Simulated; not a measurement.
Input of a run:

Contents of input.yaml:

```yaml
crystal:
  lattice:
    - [2.7504, 1.5879441804, 4.4253333333]
    - [-2.7504, 1.5879441804, 4.4253333333]
    - [0.0, -3.1758883608, 4.4253333333]
  atoms:
    - { symbol: La, position: [0.25, 0.25, 0.25] }
    - { symbol: La, position: [0.75, 0.75, 0.75] }
    - { symbol: Mn, position: [0.5, 0.5, 0.5], spin: 4.0 }
    - { symbol: Mn, position: [0.0, 0.0, 0.0], spin: 4.0 }
    - { symbol: O, position: [0.3067, 0.75, 0.1933] }
    - { symbol: O, position: [0.75, 0.1933, 0.3067] }
    - { symbol: O, position: [0.1933, 0.3067, 0.75] }
    - { symbol: O, position: [0.6933, 0.25, 0.8067] }
    - { symbol: O, position: [0.25, 0.8067, 0.6933] }
    - { symbol: O, position: [0.8067, 0.6933, 0.25] }
hamiltonian:
  xc: pbe
  pseudopotentials: { kind: paw }
magnetization:
  spin_polarized: true
kpoints:
  mp_grid: { grid: [6, 6, 6] }
scf:
  occupations: { method: gaussian, width: 0.014 }
output:
  forces: true
  stress: true
  eigenvalues: true
  write_density: true
  write_potential: true
  elf: true
  volumetric_format: npy
```

Potentials or basis: built-in PAW.

Launch:

```bash
$ dft run input.yaml --threads 4 --pin off --max-ram 11264MiB --backend cpu --events-out ev --progress --plain --runs-dir out
```

**Question.** Estimate the net moment.

**Answer.** 7.75 μB per cell.

**Question.** Estimate the absolute moment.

**Answer.** 7.90 μB per cell.

**Question.** Predict the site moments.

**Answer.** La +0.02; Mn +3.13; O +0.07 μB.

**Question.** Predict the pressure.

**Answer.** 7.8 GPa.

Stress tensor (GPa, compression positive):
```
8.10 0.00 0.00
0.00 8.10 0.00
0.00 0.00 7.13
```

Caveat: the pressure holds a Pulay correction of +0.6 GPa for the finite cutoff; semilocal functionals often make such compounds metallic where correlation or magnetic order opens a gap, which also shifts bond lengths; only a ferromagnetic start was run, and an antiferromagnetic order may lie lower in energy. Spin-orbit coupling is left out, which matters for the levels of La.

**The experiment to reproduce.**

“Pbnm to R3-c phase transformation in (1-x)LaFeO3.xLaMnO3 solid solution due to modifications in structure, octahedral tilt and valence states of Fe-Mn”, 2020, arxiv:2012.13824 reports, for a powder of LaMnO3 at 300 K: band gap 1.35 eV (optical).

Measured gap of LaMnO3: 1.35 eV (optical; 300 K; powder; “Pbnm to R3-c phase transformation in (1-x)LaFeO3.xLaMnO3 solid solution due to modifications in structure, octahedral tilt and valence states of Fe-Mn”, 2020, arxiv:2012.13824). This calculation gives 0.00 eV (-1.35 eV). So large a miss can be the level of theory's own, or it may mean another phase, state or a wrong row. Spin-orbit coupling on La is left out. The value is that of PBE on a finite k mesh, which can miss the band edges, without temperature or zero-point motion. Semilocal functionals fall short of measured gaps as a rule. The run's magnetic order (collinear spin, ferromagnetic start) needn't be the measured crystal's.

Time and hardware: the PBE single point behind this (10 atoms in its input) took 6.3 s on 4 threads of Intel Xeon 6975P-C (Granite Rapids), with a peak memory of 0.77 GiB. The host was shared with other jobs. The program was a development build.
